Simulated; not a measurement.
A surface is cut from this relaxed crystal of ZnO:

```yaml
crystal:
  lattice:
    - [0.00000, 2.27437, 2.27437]
    - [2.27437, 0.00000, 2.27437]
    - [2.27437, 2.27437, 0.00000]
  atoms:
    - { symbol: Zn, position: [0.00000, 0.00000, 0.00000] }
    - { symbol: O, position: [0.75000, 0.75000, 0.75000] }
```

Miller indices refer to the conventional cell of F-43m (No. 216), a = 4.549 Å, b = 4.549 Å, c = 4.549 Å, α = 90.00°, β = 90.00°, γ = 90.00°. The bulk's gap is 0.60 eV.

The (110) slab of 7 planes, 9.6 Å thick with 15 Å of vacuum as cut; outer planes ZnO (top) and ZnO (bottom).

Theory: DFT PBEsol, scalar-relativistic, plane waves, PAW. Cutoff 420 eV; k points 11×8×1 on the computed 14-atom cell (Γ-centred); Gaussian smearing, width 0.05 eV; no spin polarisation. The cell repeats along c with a dipole correction in the vacuum.

Results for the relaxed slab:

- Surface energy (mean of both faces): 1.04 J/m²
- Gap of the slab on the mesh: 1.06 eV
- Bulk valence band top under the vacuum level: 6.10 eV
- Bulk conduction band bottom under the vacuum level: 5.50 eV

Relaxation lowers the energy by 0.377 J/m² a face; the largest move is 0.325 Å.

```csv
plane (bottom to top),atoms,"spacing to next, bulk (Å)",relaxed (Å),change (%),rumpling (Å)
1,ZnO,1.608,1.466,-8.8,0.258
2,ZnO,1.608,1.636,+1.7,0.051
3,ZnO,1.608,1.605,-0.2,0.027
4,ZnO,1.608,1.605,-0.2,0.000
5,ZnO,1.608,1.636,+1.7,0.027
6,ZnO,1.608,1.466,-8.8,0.051
7,ZnO,,,,0.258
```

An odd mesh misses points on the zone edge, so a gap read on it can be too wide. Gaps are read on the k points sampled, so a band crossing between them can be missed.

The reference crystal is the zinc-blende form of ZnO, which isn't its usual structure.

Wall-clock times, where recorded: PBEsol cell relaxation (2 atoms), 16 s on 2 threads of Arm Neoverse V1; PBEsol single point (2 runs, 2 to 14 atoms), 4.8 to 71 s each on one thread (processor not recorded); PBEsol relaxation (14 atoms), 6.4 min on one thread (processor not recorded). Each time covers all that its run computed. Some hosts were shared with other jobs. The program was a development build.
